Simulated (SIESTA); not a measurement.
The system is RbAu.

```xyz
2
Lattice="4.0980 0.0000 0.0000 0.0000 4.0980 0.0000 0.0000 0.0000 4.0980" Properties=species:S:1:pos:R:3 pbc="T T T"
Au    0.0000    0.0000    0.0000
Rb    2.0490    2.0490    2.0490
```

Base run:

| Property | Result |
| --- | --- |
| Program | SIESTA 5.4.2 |
| Functional | PBEsol |
| Potentials or basis | PseudoDojo 0.4 standard (PBEsol files) |
| Basis | DZP (energy shift 0.003 Ry; two zetas on semicore shells; d shell added on Rb) |
| Grid cutoff | 800 Ry |
| Energy shift | 0.003 Ry |
| k mesh | 7 × 7 × 7 |
| Occupations | fermi-dirac, width 0.05 eV |
| Spin | no spin polarisation |

Its results: pressure -2.3 GPa.

Q: The run is repeated on the same cell with these changes: functional from PBEsol to LDA; potentials or basis from PseudoDojo 0.4 standard (PBEsol files) to PseudoDojo 0.4 standard (LDA files). What comes out?

A: Pressure -3.7 GPa.

Caveats: short orbitals over semicore shells can move pressures by several GPa; the basis of atomic orbitals isn't converged, which shifts pressures, moduli and gaps.

Not every run made on this cell is shown here.

Wall-clock times with 2 atoms in the input: LDA band structure, 38 s; PBEsol band structure, 40 s. They ran on one thread of Arm Neoverse V2. Launch command of the longer: `siesta < RbAu.fdf > RbAu.out 2>&1`. Each time covers all that its run computed. The hosts were shared, so the times are rough.
